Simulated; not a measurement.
# MgSe: a sweep of LAPW's plane-wave cutoff

An exercise on one series of results from a longer session: the logs are not shown, and one member is left open.

The COD entry's cell or inner coordinates are ideal or old and differ from later refinements, so a difference from it is no clean test against experiment.

Program: an electronic-structure code. Level of theory: DFT, PBE, all-electron LAPW, scalar-relativistic. These are calculated values, not measurements.

## The starting structure

Symmetry: Fm-3m, No. 225, cubic system. The conventional cell has a = 5.451 Å, b = 5.451 Å, c = 5.451 Å, α = 90.00°, β = 90.00°, γ = 90.00°. Mg (site symmetry m-3m) is surrounded by 6 Se at 2.73 Å. Around Se (site symmetry m-3m) lie 6 Mg at 2.73 Å.

Structure file:

```cif
data_structure
_symmetry_space_group_name_H-M 'Fm-3m'
_symmetry_Int_Tables_number 225
_cell_length_a 5.4510
_cell_length_b 5.4510
_cell_length_c 5.4510
_cell_angle_alpha 90.000
_cell_angle_beta 90.000
_cell_angle_gamma 90.000
_cell_volume 161.97
loop_
_atom_site_label
_atom_site_type_symbol
_atom_site_symmetry_multiplicity
_atom_site_Wyckoff_symbol
_atom_site_fract_x
_atom_site_fract_y
_atom_site_fract_z
_atom_site_occupancy
Mg1 Mg 4 a 0.00000 0.00000 0.00000 1
Se1 Se 4 b 0.50000 0.00000 0.00000 1
```

The file gives the conventional cell by its symmetry; the runs use the cell typed in the input.

The cell comes from a crystallographic database entry that wasn't checked; take it as a given geometry, which may be far from equilibrium.

Atoms are numbered in the order of the input: Mg1, Se2.

The first run:

The input, input.yaml:

```yaml
crystal:
  lattice:
    - [0.0, 2.7255, 2.7255]
    - [2.7255, 0.0, 2.7255]
    - [2.7255, 2.7255, 0.0]
  atoms:
    - { symbol: Mg, position: [0.0, 0.0, 0.0] }
    - { symbol: Se, position: [0.5, 0.5, 0.5] }
kpoints:
  mp_grid: { grid: [8, 8, 8] }
scf:
  occupations: { method: fermi_dirac, width: 0.02 }
hamiltonian:
  xc: pbe
  pseudopotentials: { kind: all_electron, lapw: { basis_error: 0.001 } }
output:
  forces: true
  stress: true
  eigenvalues: true
basis:
  ecutwfc: 90
```

Steps of the session up to this table: With plane-wave cutoff typed as 90 eV; With plane-wave cutoff typed as 120 eV; With plane-wave cutoff typed as 320 eV; With plane-wave cutoff typed as 400 eV.

One of the session's tables, all rows but one given; the rest of the session is left out.

It belongs to the step «The sweep in one table». 

| cutoff (eV) | pressure (GPa) |
| --- | --- |
| 90 | 2.41 |
| 120 | ? |
| 320 | 2.02 |
| 400 | 2.02 |

**Question.** Estimate the row for cutoff (eV) = 120.

Worked estimate for «pressure (GPa)». A straight line through the neighbours (90, 2.41) and (320, 2.02) gives 2.41 + (2.02 − 2.41) × (120 − 90) / (320 − 90) = 2.36; a parabola fitted to 3 rows on both sides gives 2.33.

**Answer.** pressure (GPa): 2.11. In «pressure (GPa)» the line misses by +0.25 and the parabola by +0.22. Between these rows the values bend or scatter more than so simple an estimate can follow.

Energies are those extrapolated to zero smearing.

Run times: 4 timed runs behind this (inputs of 2 atoms) took 2.7 to 12 s of wall time each, on one thread (processor not recorded). The program was a development build.
